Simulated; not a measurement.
A run of the program is set up as follows.

input.yaml

```yaml
crystal:
  lattice:
    - [2.9121517351, 0.0, 0.0]
    - [-1.4560758676, 2.5219973823, 0.0]
    - [0.0, 0.0, 10.55527]
  atoms:
    - { symbol: Ni, position: [0.0, 0.0, 0.5] }
    - { symbol: Ni, position: [0.0, 0.0, 0.0] }
    - { symbol: O, position: [0.3333333333, 0.6666666667, 0.589079] }
    - { symbol: O, position: [0.3333333333, 0.6666666667, 0.910921] }
    - { symbol: O, position: [0.6666666667, 0.3333333333, 0.410921] }
    - { symbol: O, position: [0.6666666667, 0.3333333333, 0.089079] }
hamiltonian:
  xc: pbe
  pseudopotentials: { kind: paw }
kpoints:
  mp_grid: { grid: [10, 10, 3] }
scf:
  occupations: { method: fermi_dirac, width: 0.05 }
output:
  forces: true
  stress: true
  eigenvalues: true
```

Potentials or basis: built-in PAW.

Run with:

```sh
$ dft run input.yaml --threads 2 --pin off --max-ram 5632MiB --backend cpu --events-out ev --progress --plain --runs-dir out
```

What does it give for the largest force?

0.598 eV/Å.

Predict the pressure.

-9.7 GPa.

Stress tensor (GPa, compression positive):
```
-12.41   0.00   0.00
  0.00 -12.41   0.00
  0.00   0.00  -4.40
```

Caveat: odd divisions of the mesh miss points on the zone boundary, where band edges often lie, so the gap on the mesh can be too wide; the pressure holds a Pulay correction of +0.7 GPa for the finite cutoff. Spin polarisation is off, so any magnetic state and its effect on volume and gap are missing.

The PBE single point behind this (6 atoms in its input) took 2.6 s of wall time on 2 threads of Arm Neoverse V2, with a peak memory of 0.37 GiB. The host was shared with other jobs. The program was a development build.
